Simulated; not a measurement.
# A series in volume ratio on Ca2CuO3

Results calculated with an electronic-structure code, not measured. Plane-wave density functional theory, PAW datasets, Gaussian smearing 0.05 eV: equation of state, the given cell scaled in volume with shape and atoms relaxed at each volume.

The cell before it is scaled or strained (space group Immm, No. 71):
```
CELL_PARAMETERS angstrom
-1.64490 1.91520 6.08570
1.64490 -1.91520 6.08570
1.64490 1.91520 -6.08570
ATOMIC_POSITIONS crystal
Ca 0.85090 0.35090 0.50000
Ca 0.14910 0.64910 0.50000
Cu 0.50000 0.00000 0.50000
O 0.66060 0.16060 0.50000
O 0.33940 0.83940 0.50000
O 0.00000 0.00000 0.00000
```

Settings of every row: paw set soft_2; functional PBE; spin treatment collinear; moment partition spheres; spin axis none; wave cutoff 420 eV; k mesh 12x12x12; symmetry use detected.

Atom hubbard u: 0 on all atoms.

Limits: not tested for a lower state; starting moments were lost.

| row | volume ratio | V (Å³/atom) | energy above given cell (meV per atom) | pressure (GPa) |
| --- | --- | --- | --- | --- |
| 1 | 0.96 | 12.27 | 7.27 | 4.736 |
| 2 | 0.98 | 12.526 | 1.75 | 2.252 |
| 3 | 1 | 12.781 | 0 | -0.002 |
| 4 | 1.02 | 13.037 | ? | ? |
| 5 | 1.04 | 13.293 | 6.33 | -3.839 |

Question: what energy above given cell and pressure should row 4 give?

Worked fit of energy above given cell. Take u = (V_r/V)^(2/3) − 1 with V_r = 12.654 Å³ an atom, which is twice the finite (Eulerian) strain; such expansions in the strain, on which the Birch-Murnaghan equation of state is built, carry the rest volume and the bulk modulus. The shown rows have u = 0.02076, 0.0068, -0.00664, -0.03231. Least squares give energy above given cell = 0.429 + 129.13 × u + 9649.5 × u² meV per atom; a straight line predicts inner rows, each left out in turn, worse (root mean square 4.2 against 0.0071 meV per atom). All shown rows lie on it to the printed digit. Its lowest point lies at u = -0.0067, or V = 12.78 Å³ an atom, and the curvature there gives the bulk modulus with shape and atoms relaxed, B = (4/9)(1 + u)² E″(u)/V = 106 GPa. The withheld row has u = -0.01968, so the fit gives 0.429 + 129.13 × (-0.01968) + 9649.5 × (-0.01968)² = 1.62 meV per atom.

The calculation gave 1.65 meV per atom. The fit lies 0.03 meV per atom (1.8 % of the value, 0.41 % of the column's range) below it; its largest miss of a shown row is 0.00 meV per atom.

Worked fit of pressure. Take u = (V_r/V)^(2/3) − 1 with V_r = 12.654 Å³ an atom, which is twice the finite (Eulerian) strain; such expansions in the strain, on which the Birch-Murnaghan equation of state is built, carry the rest volume and the bulk modulus. The shown rows have u = 0.02076, 0.0068, -0.00664, -0.03231. Least squares give pressure = 1.0912 + 166.67 × u + 434.78 × u² GPa; a straight line predicts inner rows, each left out in turn, worse (root mean square 0.19 against 0.015 GPa). The rows lie off it by -0.003, 0.007, -0.006, 0.001 (root mean square 0.0049 GPa). The pressure vanishes at u = -0.0067, or V = 12.78 Å³ an atom, and there the bulk modulus with shape and atoms relaxed is B = −V dP/dV = (2/3)(1 + u) dP/du = 107 GPa. The withheld row has u = -0.01968, so the fit gives 1.0912 + 166.67 × (-0.01968) + 434.78 × (-0.01968)² = -2.020 GPa.

The calculation gave -2.032 GPa. The fit lies 0.012 GPa (0.14 % of the column's range) above it; its largest miss of a shown row is 0.007 GPa.

Cost: 5 of the runs behind this (inputs of 6 atoms) took 1.8 to 3.2 min of wall time each (median 2.1 min), on 4 threads of Arm Neoverse V2. Launch command: `dft run input.yaml --threads 4 --pin off --max-ram 7168MiB --backend cpu --events-out ev --progress --plain --runs-dir out`. The hosts were shared, and the program was a development build.
